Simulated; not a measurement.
input.yaml

```yaml
crystal:
  lattice:
    - [4.0909366844, 0.0, 0.0]
    - [0.0, 4.0909366844, 0.0]
    - [0.0, 0.0, 4.0909366844]
  atoms:
    - { symbol: Sr, position: [0.5, 0.5, 0.5] }
    - { symbol: Ru, position: [0.0, 0.0, 0.0], spin: 1.0 }
    - { symbol: O, position: [0.5, 0.0, 0.0], spin: 0.16 }
    - { symbol: O, position: [0.0, 0.0, 0.5], spin: 0.16 }
    - { symbol: O, position: [0.0, 0.5, 0.0], spin: 0.16 }
basis:
  ecutwfc: 420
kpoints:
  mp_grid: { grid: [10, 10, 10] }
hamiltonian:
  xc: pbe
scf:
  occupations: { method: gaussian, width: 0.1 }
output:
  forces: true
  stress: true
  eigenvalues: true
  populations: true
magnetization:
  spin_polarized: true
```

It can be run as
```bash
dft run input.yaml --threads 1 --pin off --backend cpu --events-out ev --progress --plain --runs-dir out  # memory cap (--max-ram) not shown
```

Method: DFT PBE, scalar-relativistic, plane waves, PAW.

From the run's log, abridged (final results; tables in files aren't shown):

```
SCF 1 converged in 11 iterations: F = -11126.321362 eV  dr2 = 2.83e-8
SCF converged after 11 iterations
Magnetization: 2.2639 μB (23.1320 up, 20.8680 down)
Absolute magnetization: 2.2996 μB (∫|ρ↑−ρ↓|, with the PAW one-centre terms)
Spin contamination: 0.0069 ħ² per cell (⟨S²⟩ above its minimum at these occupations)
Per-site moments (μB) at R_I (Å): [(0.00589805, 1.19325074), (1.27913457, 0.84375569), (0.18476899, 0.84375569), (0.18476899, 0.84375569), (0.18476899, 0.84375569)]
Free energy (F): -11126.321362 eV
Harris-Foulkes:  -11126.321362 eV  (|F-HF|=1.60e-8)
Internal energy: -11126.311102 eV  (E = F + TS)
E sigma→0 (E₀):  -11126.316232 eV
Entropy (-TS):   -0.010261 eV (-2.052 meV/atom)
Fermi energy:    10.814543 eV
--- Per-component energies (eV) ---
  E_band       = -293.347182
  E_kinetic    = 1271.387652
  E_local      = -3634.397126  (includes V_loc(G=0)·N_el)
  E_nonlocal   = 689.892739
  E_hartree    = 1212.785745
  E_xc         = -581.407870
  E_vxc        = -678.556264  (∫ρ·V_xc dr)
  E_paw        = -6628.197607  (= ΣΔE_a)
  E_vpaw       = -367.249511  (= ΣTr[D̂ρ^β])
  E_aug_tail   = 0.007268  (compensation charges beyond the density's cutoff)
  E_ewald      = -3456.381902
  E_smearing   = -0.010261  (= −TS)
--- Forces (eV/Å), atoms counted from 1 ---
  atom   1  Sr     0.00000000     0.00000000     0.00000000
  atom   2  Ru     0.00000000     0.00000000     0.00000000
  atom   3  O      0.00000000     0.00000000     0.00000000
  atom   4  O      0.00000000     0.00000000     0.00000000
  atom   5  O      0.00000000     0.00000000     0.00000000
--- Stress (GPa, compression-positive) ---
      -11.913343       0.000000       0.000000
        0.000000     -11.913343       0.000000
        0.000000       0.000000     -11.913343
  P = ⅓ Tr σ = -11.9133 GPa (-119.133 kbar)
--- Band table (eV; the first three rows and the last of 112) ---
  k-point 0 ↑: bands = ["-63.8204", "-33.7967", "-33.7967", "-33.7967", "-23.7811", "-8.0921", "-7.3309", "-7.3309", "-5.7303", "-5.7303", "-5.7303", "6.2109", "6.2109", "6.2109", "7.8060", "7.8060", "7.8060", "8.0209", "8.0209", "8.0209", "8.4587", "8.4587", "8.4587", "10.1292", "10.1292", "14.2376", "14.6420", "14.6420"]
  k-point 1 ↑: bands = ["-63.8204", "-33.7976", "-33.7966", "-33.7966", "-23.7800", "-8.0860", "-7.3296", "-7.3287", "-5.7277", "-5.7277", "-5.6921", "5.9441", "6.1934", "6.1934", "7.3654", "7.3654", "7.8110", "7.9590", "8.0422", "8.2533", "8.2533", "8.7083", "8.7083", "10.1296", "10.6976", "14.4553", "14.7798", "14.7812"]
  k-point 2 ↑: bands = ["-63.8204", "-33.8002", "-33.7965", "-33.7965", "-23.7772", "-8.0867", "-7.3230", "-7.2994", "-5.7212", "-5.7212", "-5.5988", "5.2677", "6.1444", "6.1444", "6.9064", "6.9064", "7.5067", "7.8051", "7.8244", "8.2530", "8.2530", "9.2845", "9.2845", "10.1308", "11.5978", "14.9763", "15.1408", "15.2612"]
  k-point 55 ↓: bands = ["-62.5891", "-32.5177", "-32.5177", "-32.5177", "-23.7462", "-6.7354", "-6.7354", "-6.7354", "-5.8769", "-5.8769", "-5.8769", "4.0586", "4.0586", "4.2122", "5.4800", "5.4800", "5.4800", "9.4113", "9.4113", "9.4113", "11.9985", "11.9985", "11.9985", "15.7897", "15.7897", "15.7897", "16.0028", "16.0028"]
--- Löwdin populations: 5 sites ---
  site symbol q [e]    m [muB]
     0     Sr      8.2894     0.0186
     1     Ru     14.7770     1.4940
     2      O      6.8606     0.2383
     3      O      6.8606     0.2383
     4      O      6.8606     0.2383
  spilling = 0.007997 (of n_electrons = 44.000000)
```

The calculation finished and met its thresholds.

The PBE single point behind this (5 atoms in its input) took 23 s of wall time on one thread (processor not recorded). The program was a development build.
